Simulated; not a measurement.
SmC2, 3 atoms in the cell. The structure is tetragonal, space group I4/mmm (No. 139). The conventional cell has a = 3.773 Å, b = 3.773 Å, c = 6.361 Å, α = 90.00°, β = 90.00°, γ = 90.00°. Sm (site symmetry 4/mmm) is surrounded by 10 C at 2.53 to 2.75 Å. Around C (site symmetry 4mm) lie 1 C at 1.29 Å. The cell comes from a database or a generator and needn't be the stable form of this composition.

| Item | Value |
| --- | --- |
| Program | unnamed code |
| Task | band structure |
| Functional | PBEsol |
| Potentials or basis | built-in PAW |
| Cutoff | 420 eV (not typed: the program's choice for these potentials) |
| k mesh | 10 × 10 × 10 |
| Occupations | fermi-dirac, width 0.05 eV |
| Spin | collinear spin, ferromagnetic start |
| Starting moments | [5.0, 0.0, 0.0] μB |
| Path | [["G", "X", "Y", "S", "G", "Z", "S1", "N", "P", "Y1", "Z"], ["X", "P"]] |
| Points for each segment of the path | 14 |

Potentials or basis: built-in PAW.

Launch:

```sh
$ dft run input.yaml --threads 2 --pin off --max-ram 5632MiB --backend cpu --events-out ev --progress --plain --runs-dir out
```

Hardware: 2 threads of AMD EPYC 7R43 64-Core Processor (Zen 3) (shared host).

Question: How long does it take, and how much memory?

Answer: It took 18 s on 2 threads of AMD EPYC 7R43 64-Core Processor (Zen 3) (shared host), peak memory 0.48 GiB. Counts: scf iterations 14, plane waves 879, k points 102, bands 19.
